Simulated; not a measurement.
Si₃N₄: which input changes reach the field gradients?

Cell: a structure deposited in the COD, ions relaxed with PBE at fixed cell.

Space group P31c (No. 159); a = 7.7650, c = 5.6275 Å, γ = 120.00°.

| site | Wyckoff | site symmetry | x | y | z |
| --- | --- | --- | --- | --- | --- |
| Si1 | 6c | 1 | 0.5119 | 0.0824 | 0.1925 |
| Si7 | 6c | 1 | 0.1676 | 0.2536 | 0.9858 |
| N13 | 2a | 3.. | 0.0000 | 0.0000 | 0.9867 |
| N15 | 2b | 3.. | 0.3333 | 0.6667 | 0.6341 |
| N17 | 6c | 1 | 0.3442 | 0.9543 | 0.9655 |
| N23 | 6c | 1 | 0.3187 | 0.3160 | 0.2326 |

One atom of each set is listed.

Reference run. Level of theory: DFT, PBE, plane waves and PAW, scalar-relativistic, 420 eV cutoff, Γ-centred 4×4×5 k-points, Fermi–Dirac smearing 0.02 eV.

It gives V_zz (10²¹ V/m²) N13 -5.52 (η 0.00), Si1 1.55 (η 0.98), among others. Each of these runs changes the input as listed (caps on SCF iterations aside):

A. scf.initial_density.chi_scale: not typed → 0.1
B. kpoints.mp_grid.grid: [4, 4, 5] → [1, 1, 2]

(1) How does each run end, and how far do the gradients move?

Results:

(1) 

```csv
run,N13 V_zz (η),Si1 V_zz (η),"largest change of a gradient tensor, all atoms",note
A,-5.52 (0.00),1.55 (0.98),0.00,converged
B,-5.75 (0.00),1.43 (0.96),0.36,converged; mesh coarser than the reference's
```

Run B moves them most, on N23 (V_zz from -4.41 to -4.26); against its own size the tensor moves most on Si7 among sites above 0.3 (by 0.34, V_zz from 0.88 to -1.01).

On the reference run: The database positions were far from equilibrium, so the relaxed structure may not be the compound's real one.

Cost: 3 timed runs behind this (inputs of 28 atoms) needed 4.9 to 79 s of wall time each, on one thread of Intel Xeon 6975P-C (Granite Rapids). Launch command: `dft run input.yaml --threads 1 --pin off --max-ram 3072MiB --backend cpu --events-out ev --progress --plain --runs-dir out`. The hosts were shared with other jobs. The program was a development build.
